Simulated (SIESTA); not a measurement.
Crystal: ThTe.

```
CELL_PARAMETERS angstrom
3.83800 0.00000 0.00000
0.00000 3.83800 0.00000
0.00000 0.00000 3.83800
ATOMIC_POSITIONS crystal
Th 0.50000 0.50000 0.50000
Te 0.00000 0.00000 0.00000
```

```yaml
Program: SIESTA 5.4.2
Task: relaxation of cell and atoms
Functional: PBE
Potentials_or_basis: SPMS 1.0 with unnamed-code NC actinides (PBE files) or PseudoDojo by element
Basis: DZP (energy shift 0.003 Ry; two zetas on semicore shells)
Grid_cutoff: 800 Ry
Energy_shift: 0.003 Ry
k_mesh: 7 × 7 × 7
Occupations: fermi-dirac, width 0.05 eV
Spin: no spin polarisation
```

At the start: pressure 7.2 GPa; volume 28.27 Å³/atom.

**Question.** Where does the relaxation end?

**Answer.** Over 8 steps the energy falls by 36.8 meV/atom and the volume is 30.02 Å³/atom (+6.2 %); space group Pm-3m (No. 221, to 0.05 Å).

Step by step:
```tsv
step	energy change (eV)	largest force (eV/Å)	pressure (GPa)	volume (Å³)
1	0.0000	0.0000	7.24	56.53
2	-0.0148	0.0000	6.10	56.89
3	-0.0656	0.0000	1.80	58.91
4	-0.0732	0.0000	0.66	59.82
5	-0.0734	0.0000	-0.44	60.26
6	-0.0736	0.0000	0.25	59.97
7	-0.0736	0.0000	-0.13	60.12
8	-0.0737	0.0000	0.05	60.04
```

Final structure:
```yaml
crystal:
  lattice:
    - [3.91579, 0.00000, 0.00000]
    - [0.00000, 3.91579, 0.00000]
    - [0.00000, 0.00000, 3.91579]
  atoms:
    - { symbol: Th, position: [0.50000, 0.50000, 0.50000] }
    - { symbol: Te, position: [0.00000, 0.00000, 0.00000] }
```

Caveat: short orbitals over semicore shells can move pressures by several GPa; the basis of atomic orbitals isn't converged, which shifts pressures, moduli and gaps.

The PBE cell relaxation behind this (2 atoms in its input) took 11 min on one thread of Arm Neoverse V1. Launch command: `siesta < ThTe.fdf > ThTe.out 2>&1`. The host was shared, so the time is rough.
